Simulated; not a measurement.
## Cr on a Mo site in Te2Mo

Computed with an electronic-structure code, DFT PBE, scalar-relativistic, plane waves, PAW. Settings: 420 eV cutoff, 2×2×2 k-mesh, Gaussian smearing of 0.01 eV, collinear spin.

Host crystal, relaxed:

```
CELL_PARAMETERS angstrom
3.55666 0.00000 0.00000
-1.77833 3.08016 0.00000
0.00000 0.00000 15.33161
ATOMIC_POSITIONS crystal
Te 0.33333 0.66667 0.63207
Te 0.66667 0.33333 0.13207
Te 0.66667 0.33333 0.36793
Te 0.33333 0.66667 0.86793
Mo 0.33333 0.66667 0.25000
Mo 0.66667 0.33333 0.75000
```

Supercell of 24 atoms, rows in host cell vectors: -2 -2 0; 2 0 0; 0 0 1. Atoms relax at the host's cell from a start displaced at random by 0.05 Å near the defect, so other minima may exist. The cell is small, so energies carry finite-size errors of tenths of an eV. The host's Kohn–Sham gap is 0.97 eV.

Spin-orbit coupling is left out, which matters for the bands and energies of heavy elements. Starting moments were lost in some runs.

Defect: Cr on a Mo site at (0.333, 0.667, 0.250) of the host cell, charge +1.

Problem. Give the relaxed supercell.

Solution.
```
Te Cr Mo
1.0
    -3.55666   -6.16032    0.00000
     7.11333    0.00000    0.00000
     0.00000    0.00000   15.33161
Te Cr Mo
16 1 7
Direct
  0.16534 0.83242 0.64055
  0.16546 0.33222 0.64315
  0.66548 0.83227 0.64310
  0.66529 0.33241 0.64107
  0.32861 0.15761 0.12445
  0.32871 0.66888 0.12667
  0.83201 0.16545 0.11867
  0.84004 0.66900 0.12427
  0.32868 0.15767 0.35571
  0.32877 0.66884 0.35354
  0.83197 0.16549 0.36136
  0.84001 0.66894 0.35590
  0.16538 0.83239 0.87962
  0.16575 0.33235 0.87708
  0.66535 0.83196 0.87714
  0.66513 0.33257 0.87917
  0.16280 0.83417 0.23996
  0.15657 0.32364 0.23992
  0.67418 0.84076 0.23993
  0.66931 0.32900 0.23991
  0.33392 0.16233 0.76025
  0.32945 0.66850 0.76027
  0.82974 0.16774 0.76037
  0.83532 0.66390 0.76026
```
Around the defect: 4 Te at 2.67 Å, 2 Te at 2.68 Å. The run ended with a moment of 1.00 μB, which may not be the ground spin state.

Wall time of the runs with 24 atoms in the input, where recorded: PBE single point, 11 s on 4 threads of Intel Xeon Platinum 8259CL (Skylake/Cascade Lake); PBE relaxation (3 runs), 3.6 to 13 min each on 4 threads of virtual AMD Turin (Zen 5). Launch command: `dft run input.yaml --threads 4 --pin off --max-ram 10240MiB --backend cpu --events-out ev --progress --plain --runs-dir out`. The times give a sense of scale, and aren't a controlled comparison. The machines were shared, and the program was a development build.
